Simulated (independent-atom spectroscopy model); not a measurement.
Neutron scattering length density of SrAgBi

Material: SrAgBi, density 7.694 g/cm³ (from a cell in the Crystallography Open Database). Calculated from tabulated bound coherent scattering lengths (real part) and cross sections, with absorption scaled as 1/v; nuclear scattering only.

Wavelength 0.5 Å.

```
Scattering length density                                : 2.46 × 10⁻⁶ Å⁻²
Critical q                                               : 0.0111 Å⁻¹
Absorption coefficient                                   : 0.206 cm⁻¹
Incoherent coefficient                                   : 0.00743 cm⁻¹
N × coherent cross section (no crystal structure)        : 0.226 cm⁻¹
1/e length, absorption and incoherent                    : 46.9 mm
X-ray scattering length density at Cu Kα (rₑNΣf₁, Henke) : 53.0 × 10⁻⁶ Å⁻²
```
